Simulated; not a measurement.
**CdAu: do energies and stresses tell the same story?**

Level of theory: DFT PBE, scalar-relativistic, plane waves, PAW.

Plane waves to 420 eV, a k mesh through Γ of 12×12×12 on the computed 2-atom cell and Gaussian smearing (0.10 eV); no spin polarisation.

Relaxed cell: Pm-3m, a = 3.388 Å, b = 3.388 Å, c = 3.388 Å, α = 90.00°, β = 90.00°, γ = 90.00°, 2 atoms in the primitive cell.

Energies at zero smearing and pressures from the stress tensor, at volumes with shape and atoms relaxed:
```json
{"V (Å³/atom)": "17.115", "E − E(first) (meV/atom)": "0.00", "P (GPa)": "16.90"}
{"V (Å³/atom)": "17.699", "E − E(first) (meV/atom)": "-50.97", "P (GPa)": "11.31"}
{"V (Å³/atom)": "18.282", "E − E(first) (meV/atom)": "-83.47", "P (GPa)": "6.74"}
{"V (Å³/atom)": "18.865", "E − E(first) (meV/atom)": "-100.94", "P (GPa)": "3.02"}
{"V (Å³/atom)": "19.449", "E − E(first) (meV/atom)": "-106.16", "P (GPa)": "-0.02"}
{"V (Å³/atom)": "20.032", "E − E(first) (meV/atom)": "-101.44", "P (GPa)": "-2.50"}
{"V (Å³/atom)": "20.616", "E − E(first) (meV/atom)": "-88.57", "P (GPa)": "-4.52"}
{"V (Å³/atom)": "21.394", "E − E(first) (meV/atom)": "-61.24", "P (GPa)": "-6.63"}
```

**Question.** Check P = −dE/dV between neighbouring volumes, and get the bulk modulus from the pressures alone.

**Answer.** With 1 eV/Å³ = 160.2 GPa:
| middle V (Å³/atom) | −ΔE/ΔV (GPa) | mean P (GPa) |
| --- | --- | --- |
| 17.407 | 13.995 | 14.106 |
| 17.990 | 8.926 | 9.026 |
| 18.574 | 4.796 | 4.879 |
| 19.157 | 1.434 | 1.497 |
| 19.741 | -1.296 | -1.259 |
| 20.324 | -3.534 | -3.507 |
| 21.005 | -5.628 | -5.575 |

The two differ by 0.11 GPa at most. The mean of two end pressures misses the average over a step by about ΔV² P″/12, up to 0.09 GPa here; with that taken off 0.02 GPa remains. Around V = 19.449 Å³/atom, the two neighbours give B = −V ΔP/ΔV = 19.449 × 5.51 / 1.167 = 91.9 GPa, against B0 = 91.4 GPa from the Birch–Murnaghan fit of the energies.

Spin–orbit coupling is left out, which can shift energies with elements as heavy as these.

Wall times with 2 atoms in the input, where recorded: PBE single point (8 runs), 3.6 to 13 s each on one thread; PBE cell relaxation, 9.3 s on 2 threads. They ran on Arm Neoverse V2 or Intel Xeon Platinum 8559C (Emerald Rapids), where recorded. Launch command of the longest: `dft run input.yaml --threads 1 --pin off --max-ram 2560MiB --backend cpu --events-out ev --progress --plain --runs-dir out`. This isn't a like-for-like benchmark. Some hosts were shared, so the times are rough. The program was a development build.
